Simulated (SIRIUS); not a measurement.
Crystal: ZnCdSeS.

```xyz
4
Lattice="4.1075 0.0000 0.0000 -2.0538 3.5572 0.0000 0.0000 0.0000 6.8276" Properties=species:S:1:pos:R:3 pbc="T T T"
Cd    0.0000    0.0000    3.5297
Se    0.0000    2.3715    2.4140
Zn    0.0000    2.3715    6.7560
S     0.0000    0.0000    6.0900
```

The cell comes from a database or a generator and needn't be the stable form of this composition.

Base run:

```yaml
Program: SIRIUS 7.12.0
Functional: LDA
Potentials_or_basis: all-electron FP-LAPW
Cutoff: 180 eV
Basis: apw+lo standard
k_mesh: 8 × 8 × 4
Occupations: fermi-dirac, width 0.05 eV
Spin: no spin polarisation
```

Its results: band gap on the k mesh 0.34 eV, direct; largest force 0.098 eV/Å.

Q: The run is repeated on the same cell with these changes: functional from LDA to PBEsol. What comes out?

A: Band gap on the k mesh 0.47 eV, direct; largest force 0.053 eV/Å.

Time and hardware: of two timed runs behind this (inputs of 4 atoms), the shorter needed 10 min of wall time and the longer 11 min, on one thread of Intel Xeon at 2.5 GHz (Skylake/Cascade Lake). The hosts were shared with other jobs, which can slow a run.
